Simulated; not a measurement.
Ta2O5:

```
CELL_PARAMETERS angstrom
3.67700 0.00000 0.00000
0.00000 3.89700 0.00000
0.00000 0.00000 6.21700
ATOMIC_POSITIONS crystal
Ta 0.00000 0.00000 0.00000
Ta 0.50000 0.00000 0.50000
O 0.00000 0.50000 0.00000
O 0.50000 0.00000 0.00000
O 0.50000 0.50000 0.50000
O 0.00000 0.00000 0.68100
O 0.00000 0.00000 0.31900
```

- Program: an electronic-structure code
- Task: relaxation of cell and atoms
- Functional: PBE
- Dispersion: D3(BJ)
- Potentials or basis: built-in PAW
- Cutoff: 420 eV (not typed: the program's choice for these potentials)
- k mesh: 7 × 7 × 5
- Occupations: fermi-dirac, width 0.05 eV
- Spin: no spin polarisation

At the start: volume 12.73 Å³/atom.

Q: Where does the relaxation end?

A: It ends after 10 steps and the volume is 13.21 Å³/atom (+3.8 %); space group Pmmm (No. 47, to 0.05 Å).

The path:
```
step  energy change (eV)  largest force (eV/Å)  volume (Å³)
   1              0.0000                0.8472        89.09
   2             -0.1471                0.5070        92.32
   3             -0.1572                0.0011        92.19
   4             -0.1582                0.0035        92.20
   5             -0.1581                0.0007        92.23
   6             -0.1778                0.0009        92.23
   7             -0.1775                0.0023        92.44
   8             -0.1783                0.0022        92.44
   9             -0.1783                0.0001        92.46
  10             -0.1783                0.0000        92.46
```

Final structure:
```
Ta O
1.0
     3.68433    0.00000    0.00000
     0.00000    3.87316    0.00000
     0.00000    0.00000    6.47902
Ta O
2 5
Cartesian
  0.0000 0.0000 0.0000
  1.8422 0.0000 3.2395
  0.0000 1.9366 0.0000
  1.8422 0.0000 0.0000
  1.8422 1.9366 3.2395
  0.0000 0.0000 4.4025
  0.0000 0.0000 2.0765
```

Caveat: the plane-wave basis is chosen anew once the cell has moved, so the energies of steps on either side of that aren't comparable; the pressure holds a Pulay correction of +0.6 GPa for the finite cutoff.

Time and hardware: the PBE+D3(BJ) cell relaxation behind this (7 atoms in its input) needed 27 s (wall time) on 4 threads of Arm Neoverse V1, with a peak memory of 0.48 GiB. Command: `dft run input.yaml --threads 4 --pin off --max-ram 11264MiB --backend cpu --events-out ev --progress --plain --runs-dir out`. The host was shared with other jobs. The program was a development build.
